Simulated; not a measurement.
Wanted: the native input for a run.

| Quantity | Value |
| --- | --- |
| Task | band structure |
| Functional | r2SCAN |
| Potentials or basis | all-electron LAPW, scalar-relativistic |
| Cutoff | 294 eV (chosen from the basis error) |
| Basis error allowed | 0.002 eV/atom |
| k mesh | 10 × 10 × 9 |
| Occupations | fermi-dirac, width 0.05 eV |
| Spin | collinear spin, ferromagnetic start |
| Starting moments | [3.0, 0.0, 0.0] μB |

CrB2:

```
CELL_PARAMETERS angstrom
2.97000 0.00000 0.00000
-1.48500 2.57210 0.00000
0.00000 0.00000 3.07000
ATOMIC_POSITIONS crystal
Cr 0.00000 0.00000 0.00000
B 0.66667 0.33333 0.50000
B 0.33333 0.66667 0.50000
```

One way to write it, as run:

input.yaml

```yaml
crystal:
  lattice:
    - [2.97, 0.0, 0.0]
    - [-1.485, 2.5720954492, 0.0]
    - [0.0, 0.0, 3.07]
  atoms:
    - { symbol: Cr, position: [0.0, 0.0, 0.0], spin: 3.0 }
    - { symbol: B, position: [0.6666666667, 0.3333333333, 0.5] }
    - { symbol: B, position: [0.3333333333, 0.6666666667, 0.5] }
kpoints:
  mp_grid: { grid: [10, 10, 9] }
  band_path:
    path:
      - [0.0, 0.0, 0.0]
      - [0.5, 0.0, 0.0]
      - [0.3333333333, 0.3333333333, 0.0]
      - [0.0, 0.0, 0.0]
      - [0.0, 0.0, 0.5]
      - [0.5, 0.0, 0.5]
      - [0.3333333333, 0.3333333333, 0.5]
      - [0.0, 0.0, 0.5]
    npoints: 6
scf:
  occupations: { method: fermi_dirac, width: 0.05 }
hamiltonian:
  xc: r2scan
  pseudopotentials: { kind: all_electron, lapw: { basis_error: 0.002 } }
magnetization:
  spin_polarized: true
output:
  forces: true
  stress: true
  eigenvalues: true
```

Potentials or basis: all-electron LAPW, scalar-relativistic.

Command:

```sh
$ dft run input.yaml --threads 4 --pin off --max-ram 12288MiB --backend cpu --events-out ev --progress --plain --runs-dir out
```

It gave:

```yaml
Pressure: 1.4 GPa
Band_gap_along_the_path: none (metal or under the smearing width)
Net_moment: 2.03 μB per cell
Absolute_moment: 2.34 μB per cell
Site_moments: Cr +2.14; B -0.05 μB
```

Caveat: a cell with one magnetic atom can't hold antiferromagnetic order, which such compounds often take.

Run time: 12 s on 4 threads of AMD EPYC 7R43 64-Core Processor (Zen 3), on a shared host, peak memory 0.54 GiB.
